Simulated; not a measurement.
**Zr2AlN: stable or not**

It was relaxed at this level from a Materials Project cell.

These are results of an electronic-structure code, DFT PBE, scalar-relativistic, plane waves, PAW, not measurements. The final run on the 8-atom cell used 420 eV, a Γ-centred 12×12×4 mesh, 0.10 eV smearing and no spin polarisation.

```
CELL_PARAMETERS angstrom
3.25188 0.00000 0.00000
-1.62594 2.81621 0.00000
0.00000 0.00000 14.42115
ATOMIC_POSITIONS crystal
Zr 0.66667 0.33333 0.58839
Zr 0.33333 0.66667 0.08839
Zr 0.33333 0.66667 0.41161
Zr 0.66667 0.33333 0.91161
Al 0.66667 0.33333 0.25000
Al 0.33333 0.66667 0.75000
N 0.00000 0.00000 0.50000
N 0.00000 0.00000 0.00000
```

Energies over the elements count from the elements' standard structures at the same level (N₂ as a molecule), with no fitted energy shifts.

Question: These tests were run: energy against the elements; phonons at Γ; elastic tensor. What do they show?

Answer:

| test | result |
| --- | --- |
| energy against the elements | −1.10 eV/atom |
| phonons at Γ | lowest optical mode 74 cm⁻¹ |
| elastic tensor | least eigenvalue 93 GPa |

It fails none of these tests. Competing phases weren't compared here. Phonons away from Γ weren't computed.

The run for the phonons used a 12×12×4 k mesh and Fermi–Dirac smearing of 0.15 eV. The run for the elastic tensor used a 12×12×4 k mesh and Fermi–Dirac smearing of 0.15 eV.

Wall times, where recorded: PBE single point (2 runs, 8 atoms), 1.7 to 6.1 s each; PBE cell relaxation (8 atoms), 41 s; PBE phonon run, 4.1 min; PBE elastic-constant run (8 atoms), 6.2 min. They ran on one thread of AMD EPYC 9R45 (Zen 5). This isn't a like-for-like benchmark. The hosts were shared, and the program was a development build.
